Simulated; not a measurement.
A crystal relaxed with r2SCAN has space group C2/c (No. 15) and a = 12.125 Å, b = 4.864 Å, c = 5.405 Å, β = 104.2°.

```csv
atom,site,x,y,z
Xx,4e,0.0000,0.7124,0.7500
Xx,4c,0.2500,0.2500,0.0000
O,8f,0.4062,0.0876,0.0343
O,8f,0.3076,0.5517,0.8239
```

The r2SCAN gap is indirect, 2.82 eV (k = (0.094, 0.094, 0.115) to k = (0.307, 0.307, 0.031)), below the direct gap of 2.93 eV at k = (0.094, 0.094, 0.115). HSE06 gives an indirect gap of 3.51 eV, from k = (0.094, 0.094, 0.115) to k = (0.307, 0.307, 0.031); the least direct gap is 3.62 eV at k = (0.094, 0.094, 0.115). The PBE0 gap is indirect, 4.23 eV (k = (0.094, 0.094, 0.115) to k = (0.307, 0.307, 0.031)), below the direct gap of 4.35 eV at k = (0.094, 0.094, 0.115). Meshes: r2SCAN 6×6×6, HSE06 4×4×4, PBE0 4×4×4. r2SCAN's ε∞ is a tensor with principal values 4.4, 4.8, 5.1.

Question: Which element is Xx?
A. V
B. P
C. Sb
D. Nb

Answer: C. Xx is Sb: SbO2 (C2/c) from a database of computed structures. Sb is surrounded by 4 O at 2.03–2.21 Å; Sb is surrounded by 6 O at 1.97–2.02 Å; O is surrounded by 3 Sb at 2.02–2.21 Å; O is surrounded by 2 Sb at 1.97 Å.

Spin-unpolarised throughout; all numbers are computed.

Spin-orbit coupling is left out, which matters wherever the heavy atoms make up the band edges.

Where an edge lies off the special points, it is a point of the mesh or the k point where a search put PBE's edge or least direct gap, reused for the other functionals, whose own edges may lie a little apart.

Coordinates of k points refer to the reciprocal vectors of the primitive cell of the runs.

The meshes of the hybrids are coarse, so their gaps aren't converged to the digits shown.

For a response run the program warns that the ground state's bands aren't all converged, so ε∞ carries an extra error.

Timing: 7 timed runs behind this (inputs of 12 atoms) needed 20 s to 3 min of wall time each (median 2.1 min), on one NVIDIA H100 GPU, with 2 threads of AMD EPYC 7R13 (Zen 3). Among them: PBE band structure, 20 s; r2SCAN single point, 25 s; r2SCAN relaxation, 81 s; HSE06 single point, 2.1 min; PBE0 single point, 2.2 min; PBE relaxation, 2.5 min. Each time covers all that its run computed. The hosts were shared, so the times are rough. The program was a development build.
